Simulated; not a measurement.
## InGaP₂: the gap under strain, fitted and tested

Plane-wave DFT, PBEsol, scalar-relativistic PAW potentials, cutoff 420 eV, no spin-orbit coupling; no spin polarisation. InGaP₂ in space group R3m, a structure that wasn't matched to a measured phase. Biaxial strain in the a-b plane; c and atoms relaxed (conventional cell); Kohn–Sham gaps sought over the whole zone.

| strain (%) | space group | gap (eV) |
| --- | --- | --- |
| -3.0 | R3m | 0.748 |
| -2.0 | R3m | 0.741 |
| -1.0 | R3m | 0.707 |
| +0.0 | R3m | 0.657 |
| +1.0 | R3m | 0.603 |
| +2.0 | R3m | ? |
| +3.0 | R3m | 0.481 |

Q: Fit the given gaps and predict the missing one.

A: Next to zero the slopes are -50 meV per % on the compressed side and -54 on the stretched side. No break shows at zero, so all given rows go into a parabola: E_g = 0.660 -0.0461 ε -0.00492 ε² eV (ε in %; scatter 6 meV). At +2.0 % this gives 0.548 eV; the run gave 0.554 eV, 6 meV away. The fit holds.

Cost: about 12 core-minutes for the runs cited, on AMD EPYC 9R45 (Zen 5) (shared hosts).